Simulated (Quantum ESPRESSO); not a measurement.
Ba2IrO4 under changes of volume

One of the cells (15.611 Å³/atom); the others are scaled copies at fixed shape and fractional positions:

```xyz
7
Lattice="-2.0165 2.0165 6.7184 2.0165 -2.0165 6.7184 2.0165 2.0165 -6.7184" Properties=species:S:1:pos:R:3 pbc="T T T"
Ir    0.0000    0.0000    0.0000
Ba    0.0000    0.0000    8.6680
Ba    0.0000    0.0000    4.7688
O     2.0165    0.0000    0.0000
O     0.0000    0.0000   11.3647
O     0.0000    0.0000    2.0720
O     0.0000    2.0165    0.0000
```

The cell is a database's computed one.

| Item | Value |
| --- | --- |
| Program | Quantum ESPRESSO 7.5 |
| Functional | LDA |
| Potentials or basis | GBRV 1.5 LDA |
| Cutoff | 612 eV |
| Density cutoff | 4898 eV |
| k mesh | 8 × 8 × 8 |
| Occupations | fermi-dirac, width 0.05 eV |
| Spin | no spin polarisation |

| volume (Å³/atom) | energy over the lowest point (meV/atom) | pressure (GPa) |
| --- | --- | --- |
| 14.675 | 0.00 | 0.7 |
| 14.987 | 1.84 | -2.6 |
| 15.299 | 9.70 | -5.5 |
| 15.611 | 22.83 | -8.0 |
| 15.924 | 40.52 | -10.2 |
| 16.236 | 62.25 | -12.2 |
| 16.548 | ? | ? |

Question: What does the run at 16.548 Å³/atom give?

Answer: Energy over the lowest point 87.53 meV/atom; pressure -13.9 GPa.

Worked out: A Birch-Murnaghan fit of order 3 (a polynomial in V^(-2/3)) to the other rows has its minimum at 14.74 Å³/atom with B0 = V·E''(V) = 162 GPa and B' = 5.3 at fixed shape and positions, which overstates the stiffness. It gives 87.42 meV/atom at 16.548 Å³/atom, against the run's 87.53, and -dE/dV = -13.7 GPa, against -13.9.

Energies are extrapolated to zero smearing.

Caveats: an odd number of electrons without spin polarisation forces a metal; a magnetic or distorted state may lie lower.

Cost: 7 timed runs behind this (LDA single point; inputs of 7 atoms) needed 2 to 3.1 min of wall time each (median 2 min), on 2 MPI ranks of Intel Xeon 6975P-C (Granite Rapids). Launch command: `OMP_NUM_THREADS=1 mpirun -n 2 pw.x -nk 2 -in pw.in > pw.out`. The hosts were shared with other jobs, which can slow a run.
